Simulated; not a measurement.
The system is HgS.

```
Hg S
1.0
     0.00000    2.79076    2.79076
     2.79076    0.00000    2.79076
     2.79076    2.79076    0.00000
Hg S
1 1
Direct
  0.00000 0.00000 0.00000
  0.50000 0.50000 0.50000
```

Measurements of this composition are mostly on another form, of space group No. 152.

| Property | Result |
| --- | --- |
| Program | unnamed code |
| Task | relaxation of cell and atoms |
| Functional | BLYP |
| Dispersion | D3(BJ) |
| Potentials or basis | built-in PAW |
| Cutoff | 420 eV (not typed: the program's choice for these potentials) |
| k mesh | 8 × 8 × 8 |
| Occupations | fermi-dirac, width 0.05 eV |
| Spin | no spin polarisation |

At the start: volume 21.74 Å³/atom.

Question: Where does the relaxation end?

Answer: It ends after 5 steps and the volume is 21.24 Å³/atom (-2.3 %); space group Fm-3m (No. 225, to 0.05 Å).

Step by step:
```
step  energy change (eV)  largest force (eV/Å)  volume (Å³)
   1              0.0000                0.0000        43.47
   2             -0.0031                0.0000        41.85
   3             -0.0051                0.0000        42.52
   4             -0.0051                0.0000        42.49
   5             -0.0048                0.0000        42.49
```

Final structure:
```cif
data_structure
_symmetry_space_group_name_H-M 'P 1'
_symmetry_Int_Tables_number 1
_cell_length_a 3.9168
_cell_length_b 3.9168
_cell_length_c 3.9168
_cell_angle_alpha 60.000
_cell_angle_beta 60.000
_cell_angle_gamma 60.000
_cell_volume 42.49
loop_
_atom_site_label
_atom_site_type_symbol
_atom_site_fract_x
_atom_site_fract_y
_atom_site_fract_z
_atom_site_occupancy
Hg1 Hg 0.00000 0.00000 0.00000 1
S1 S 0.50000 0.50000 0.50000 1
```

Caveat: the plane-wave basis is chosen anew once the cell has moved, so the energies of steps on either side of that aren't comparable; the PAW data sets come from PBE, with cores solved anew for the run's functional, which leaves a small shift of forces and pressure.

Timing: the BLYP+D3(BJ) cell relaxation behind this (2 atoms in its input) took 5 s on 2 threads of Arm Neoverse N1, with a peak memory of 0.31 GiB. Command: `dft run input.yaml --threads 2 --pin off --max-ram 5632MiB --backend cpu --events-out ev --progress --plain --runs-dir out`. The host was shared, so the time is rough. The program was a development build.
